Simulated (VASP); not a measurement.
# Be2C (Fm-3m) in VASP: a series of runs

Be2C is run at these levels: PBE+D3(BJ); tasks: single point, relaxation of cell and atoms.

Program: VASP 6.6.1. These are calculated values, not measurements. Logs are shortened: lines on timing, memory, paths and dates and some standing lists are left out, and cuts for length are marked.

## 1. The cell of the first run

Symmetry: Fm-3m, No. 225, cubic system. Conventional cell: a = 4.274 Å, b = 4.274 Å, c = 4.274 Å, α = 90.00°, β = 90.00°, γ = 90.00°. Within 2.5 Å of Be (site symmetry -43m) lie 4 C at 1.85 Å and 6 Be at 2.14 Å. C (site symmetry m-3m) has 8 Be at 1.85 Å within 2.5 Å.

## 2. Single point, PBE+D3(BJ)

Contents of INCAR:

```
  PREC = Accurate
  ENCUT = 600
  EDIFF = 1E-6
  ISMEAR = 0
  SIGMA = 0.02
  LREAL = F
  LASPH = T
  NELM = 120
  ALGO = Normal
  ISIF = 2
  LWAVE = F
  LCHARG = F
  GGA = PE
  IVDW = 12
  NBANDS = 11
  GGA_COMPAT = F
```

Contents of KPOINTS:

```
Automatic mesh
0
Gamma
  10 10 10
```

Contents of POSCAR:

```
Be2C
1.0
    0.0000000000      2.1372136445      2.1372136445
    2.1372136445      0.0000000000      2.1372136445
    2.1372136445      2.1372136445      0.0000000000
Be C
2 1
Direct
    0.2500000000      0.2500000000      0.2500000000
    0.7500000000      0.7500000000      0.7500000000
    0.0000000000      0.0000000000      0.0000000000
```

Potentials or basis: VASP PAW PBE potentials, release 64 (Be, C).

Command:

```console
> cat potpaw_PBE.64/Be/POTCAR potpaw_PBE.64/C/POTCAR > POTCAR
> mpirun -np 1 vasp_std > vasp.out
```

OUTCAR:

```text
PREC = Accurate
   ENCUT = 600
   EDIFF = 1E-6
   ISMEAR = 0
   LREAL = F
   LASPH = T
   NELM = 120
   ISIF = 2
   GGA = PE
   IVDW = 12
 IVDW          = 12

 ion  position               nearest neighbor table
   1  0.250  0.250  0.250-   3 1.85   3 1.85   3 1.85   3 1.85   2 2.14   2 2.14   2 2.14   2 2.14
                             2 2.14   2 2.14
   2  0.750  0.750  0.750-   3 1.85   3 1.85   3 1.85   3 1.85   1 2.14   1 2.14   1 2.14   1 2.14
                             1 2.14   1 2.14
   3  0.000  0.000  0.000-   2 1.85   2 1.85   2 1.85   1 1.85   2 1.85   1 1.85   1 1.85   1 1.85

  LATTYP: Found a face centered cubic cell.
 ALAT       =     4.2744272890

  Lattice vectors:

 A1 = (   0.0000000000,   2.1372136445,   2.1372136445)
 A2 = (   2.1372136445,   0.0000000000,   2.1372136445)
 A3 = (   2.1372136445,   2.1372136445,   0.0000000000)

Analysis of symmetry for initial positions (statically):
=====================================================================
 Subroutine PRICEL returns:
 Original cell was already a primitive cell.

 Routine SETGRP: Setting up the symmetry group for a
 face centered cubic supercell.

 Subroutine GETGRP returns: Found 48 space group operations
 (whereof 48 operations were pure point group operations)
 out of a pool of 48 trial point group operations.

The static configuration has the point symmetry O_h .

Analysis of symmetry for dynamics (positions and initial velocities):
=====================================================================
 Subroutine PRICEL returns:
 Original cell was already a primitive cell.

 Routine SETGRP: Setting up the symmetry group for a
 face centered cubic supercell.

 Subroutine GETGRP returns: Found 48 space group operations
 (whereof 48 operations were pure point group operations)
 out of a pool of 48 trial point group operations.

The dynamic configuration has the point symmetry O_h .

 Subroutine INISYM returns: Found 48 space group operations
 (whereof 48 operations are pure point group operations),
 and found     1 'primitive' translations

----------------------------------------------------------------------------------------

                                     Primitive cell

  volume of cell :      19.5242

  direct lattice vectors                    reciprocal lattice vectors
     0.000000000  2.137213645  2.137213645    -0.233949470  0.233949470  0.233949470
     2.137213645  0.000000000  2.137213645     0.233949470 -0.233949470  0.233949470
     2.137213645  2.137213645  0.000000000     0.233949470  0.233949470 -0.233949470

[... 96 lines left out ...]
   NELECT =       8.0000    total number of electrons
   NUPDOWN=      -1.0000    fix difference up-down
   EMIN   =  10.00;   EMAX   =-10.00  energy-range for DOS
   EFERMI =   0.00;   METHOD = LEGACY
   ISMEAR =     0;   SIGMA  =   0.02  broadening in eV -4-tet -1-fermi 0-gaus
   EFERMI_NEDOS =   21; number of points for ismear=-14 and -15
   IALGO  =     38    algorithm
   IMIX   =      4    mixing-type and parameters
     AMIX     =   0.40;   BMIX     =  1.00
     AMIX_MAG =   1.60;   BMIX_MAG =  1.00
  volume/ion in A,a.u.               =       6.51        43.92
  Fermi-wavevector in a.u.,A,eV,Ry     =   1.215944  2.297801 20.116482  1.478520
  Thomas-Fermi vector in A             =   2.351314
   LORBIT       =      0    0 simple, 1 ext, 2 COOP (PROOUT), +10 PAW based schemes
   GGA     = PE    functional components
   LHFCALC =     F    Hartree Fock is set to
   AEXX    =    0.0000 exact exchange contribution
   IVDW    =    12    specifies the selected vdW correction
   LEPSILON=     F    determine dielectric tensor
   LRPA    =     F    only Hartree local field effects (RPA)
 non-spin polarized calculation
 Gauss-broadening in eV      SIGMA  =   0.02
  energy-cutoff  :      600.00
  volume of cell :       19.52
 maximum number of plane-waves:       666
   NGX = 13   NGY = 13   NGZ = 13

 number of electron       7.9999999 magnetization

 Free energy of the ion-electron system (eV)
  ---------------------------------------------------
  ext. energy  EPLUGINS =         0.00000000
  ---------------------------------------------------
  free energy    TOTEN  =       -17.43653160 eV

  energy without entropy =      -17.43653160  energy(sigma->0) =      -17.43653160

 E-fermi :   8.2229     XC(G=0): -11.5886

 val. band max:        8.1051536249   @ k =   0.0000   0.0000   0.0000
 cond. band min:       9.2789130669   @ k =   0.5000   0.5000   0.0000
 fundamental gap:      1.1737594420
 Fermi energy:         8.2229289431

 k-point     1 :       0.0000    0.0000    0.0000
  band No.  band energies     occupation
      1      -7.2167      2.00000
      2       8.1052      2.00000
      3       8.1052      2.00000
      4       8.1052      2.00000
      5      12.3051      0.00000
      6      12.3051      0.00000
      7      12.3051      0.00000
      8      15.2832      0.00000
      9      21.5746      0.00000
     10      21.5746      0.00000
     11      21.5746      0.00000
[... 309 lines left out ...]
 k-point    24 :       0.4000    0.3000    0.0000
  band No.  band energies     occupation
      1      -4.6767      2.00000
      2       2.5000      2.00000
      3       3.8157      2.00000
      4       3.9483      2.00000
      5      10.8840      0.00000
      6      14.0841      0.00000
      7      18.6628      0.00000
      8      18.8546      0.00000
      9      22.5039      0.00000
     10      25.5024      0.00000
     11      26.2674      0.00000

 [... further k-points ...]

------------------------ aborting loop because EDIFF is reached ----------------------------------------

 Edisp (eV)   -0.97351

 E8    (eV) :    -0.3249

  FORCE on cell =-STRESS in cart. coord.  units (eV):
  Direction    XX          YY          ZZ          XY          YZ          ZX
  --------------------------------------------------------------------------------------
  -------------------------------------------------------------------------------------
  Total       0.03433     0.03433     0.03433     0.00000     0.00000     0.00000
  in kB       2.81682     2.81682     2.81682     0.00000     0.00000     0.00000
  external pressure =        2.82 kB  Pullay stress =        0.00 kB

 VOLUME and BASIS-vectors are now :
 -----------------------------------------------------------------------------
  energy-cutoff  :      600.00
  volume of cell :       19.52
      direct lattice vectors                 reciprocal lattice vectors
     0.000000000  2.137213645  2.137213645    -0.233949470  0.233949470  0.233949470
     2.137213645  0.000000000  2.137213645     0.233949470 -0.233949470  0.233949470
     2.137213645  2.137213645  0.000000000     0.233949470  0.233949470 -0.233949470

 POSITION                                       TOTAL-FORCE (eV/Angst)
 -----------------------------------------------------------------------------------
      1.06861      1.06861      1.06861        -0.000000      0.000000      0.000000
      3.20582      3.20582      3.20582         0.000000     -0.000000     -0.000000
      0.00000      0.00000      0.00000        -0.000000     -0.000000     -0.000000
 -----------------------------------------------------------------------------------
    total drift:                               -0.000000     -0.000000      0.000000

  FREE ENERGIE OF THE ION-ELECTRON SYSTEM (eV)
  ---------------------------------------------------
  free  energy   TOTEN  =       -18.4100444333 eV

  energy  without entropy=      -18.4100444333  energy(sigma->0) =      -18.41004443
```

OSZICAR:

```text
N       E                     dE             d eps       ncg     rms          rms(c)
DAV:   1     0.766107230095E+01    0.76611E+01   -0.44729E+03  1034   0.757E+02
DAV:   2    -0.176866014000E+02   -0.25348E+02   -0.23758E+02  1427   0.136E+02
DAV:   3    -0.185822805743E+02   -0.89568E+00   -0.89184E+00  1355   0.193E+01
DAV:   4    -0.185870792852E+02   -0.47987E-02   -0.47973E-02  1239   0.165E+00
DAV:   5    -0.185871061555E+02   -0.26870E-04   -0.26870E-04  1283   0.999E-02    0.546E+00
DAV:   6    -0.175068501610E+02    0.10803E+01   -0.30587E+00  1079   0.841E+00    0.219E+00
DAV:   7    -0.174462108742E+02    0.60639E-01   -0.20448E-01  1287   0.313E+00    0.130E+00
DAV:   8    -0.174367122716E+02    0.94986E-02   -0.11772E-02  1109   0.125E+00    0.207E-01
DAV:   9    -0.174365300449E+02    0.18223E-03   -0.26010E-04  1310   0.106E-01    0.117E-01
DAV:  10    -0.174365322706E+02   -0.22257E-05   -0.13519E-04  1175   0.818E-02    0.106E-02
DAV:  11    -0.174365316978E+02    0.57275E-06   -0.16185E-05  1260   0.211E-02    0.260E-03
DAV:  12    -0.174365315983E+02    0.99491E-07   -0.58819E-07   630   0.583E-03
   1 F= -.18410044E+02 E0= -.18410044E+02  d E =-.294577E-19
```

Run time: 13 s. Hardware: 1 thread of AMD EPYC 7R43 (Zen 3), shared host; peak memory 0.12 GiB.

Results:

```yaml
Free_energy: -18.4100 eV
Pressure: 0.3 GPa
Band_gap_on_the_k_mesh: 1.17 eV (least direct gap 4.20 eV)
Dispersion_energy_per_atom: -0.325 eV
```

A k mesh can miss the band edges.

## 3. Relaxation of cell and atoms, PBE+D3(BJ)

This run uses another cell than the first one, of 6.77 Å³/atom.

Contents of INCAR:

```
PREC = Accurate ; ENCUT = 600
EDIFF = 1E-7 ; ISMEAR = 0
SIGMA = 0.02 ; LREAL = False
LASPH = True ; NELM = 120
ALGO = Normal ; ISIF = 3
LWAVE = False ; LCHARG = False
GGA = PE ; IVDW = 12
IBRION = 2 ; NSW = 80
EDIFFG = -0.005 ; GGA_COMPAT = False
NELMIN = 4
```

Contents of KPOINTS:

```
regular mesh
0
Gamma
  10 10 10
```

Contents of POSCAR:

```
Be2C
1.0
    0.0000000000      2.1650000000      2.1650000000
    2.1650000000      0.0000000000      2.1650000000
    2.1650000000      2.1650000000      0.0000000000
Be C
2 1
Direct
    0.2500000000      0.2500000000      0.2500000000
    0.7500000000      0.7500000000      0.7500000000
    0.0000000000      0.0000000000      0.0000000000
```

Potentials or basis: VASP PAW PBE potentials, release 64 (Be, C).

Command:

```console
> cat potpaw_PBE.64/Be/POTCAR potpaw_PBE.64/C/POTCAR > POTCAR
> mpirun -np 1 vasp_std > vasp.out
```

Wall time 21 s (1 thread of AMD EPYC 7R43 (Zen 3), shared host); peak memory 0.12 GiB.

Results (log left out):

```
Free energy                           : -18.4109 eV
Relaxed volume                        : 6.52 Å³/atom
Relaxed cell                          : a = 3.024 Å, b = 3.024 Å, c = 3.024 Å, α = 60.00°, β = 60.00°, γ = 60.00°
Space group after relaxing (to 0.1 Å) : Fm-3m (No. 225)
Energy gained by relaxing             : 6.0 meV/atom
Ionic steps                           : 3
Pressure after relaxing               : 0.0 GPa
Band gap on the k mesh                : 1.17 eV (least direct gap 4.20 eV)
Dispersion energy per atom            : -0.324 eV
```

Step by step:
```tsv
step	energy change (eV)	largest force (eV/Å)	pressure (GPa)	volume (Å³)
1	0.0000	0.0000	-7.48	20.30
2	-0.0171	0.0000	1.85	19.38
3	-0.0180	0.0000	0.02	19.55
```

Final structure:
```
CELL_PARAMETERS angstrom
0.00000 2.13801 2.13801
2.13801 0.00000 2.13801
2.13801 2.13801 0.00000
ATOMIC_POSITIONS crystal
Be 0.25000 0.25000 0.25000
Be 0.75000 0.75000 0.75000
C 0.00000 0.00000 0.00000
```

Levels at points of the mesh, in eV from the valence-band top:
```csv
k point,band 1,band 2,band 3,band 4,band 5,band 6,band 7,band 8
"(0.00, 0.00, 0.00)",-15.31,0.00,0.00,0.00,4.20,4.20,4.20,7.17
"(0.50, 0.00, 0.00)",-12.36,-8.96,-1.89,-1.89,5.08,5.08,7.41,10.05
"(0.50, 0.50, 0.00)",-11.61,-6.91,-4.88,-4.88,1.17,5.98,13.65,13.65
```

A k mesh can miss the band edges.
